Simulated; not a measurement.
## TiNi: single point with PBE

The system is TiNi.

```
Ni Ti
1.0
     2.98807    0.00000    0.00000
     0.00000    2.98807    0.00000
     0.00000    0.00000    2.98807
Ni Ti
1 1
Direct
  0.00000 0.00000 0.00000
  0.50000 0.50000 0.50000
```

The cell comes from a database or a generator and needn't be the stable form of this composition.

```yaml
Program: an electronic-structure code
Task: single point
Functional: PBE
Potentials_or_basis: built-in PAW
Cutoff: "420 eV (not typed: the program's choice for these potentials)"
k_mesh: 9 × 9 × 9
Occupations: fermi-dirac, width 0.05 eV
Spin: collinear spin, ferromagnetic start
Starting_moments: "[2.5, 2.5] μB"
```

| Quantity | Value |
| --- | --- |
| Pressure | 3.8 GPa |
| Band gap on the k mesh | none (metal or under the smearing width) |
| Net moment | 0.00 μB per cell |
| Absolute moment | 0.00 μB per cell |

Levels at points of the mesh, in eV from the Fermi level:
Spin up:
```
           k point  band 11  band 12  band 13  band 14  band 15  band 16  band 17  band 18  band 19  band 20
(0.00, 0.00, 0.00)    -3.93    -2.02    -2.02    -2.02     0.44     0.44     2.59     2.59     2.59     8.65
```
Spin down:
```tsv
k point	band 11	band 12	band 13	band 14	band 15	band 16	band 17	band 18	band 19	band 20
(0.00, 0.00, 0.00)	-3.93	-2.02	-2.02	-2.02	0.44	0.44	2.59	2.59	2.59	8.65
```

Wall time 2.6 s on 2 threads of Arm Neoverse V2, with other jobs on the host, peak memory 0.34 GiB.

Caveat: the starting moments collapsed, and a magnetic state may lie lower; the starting moments weren't kept.
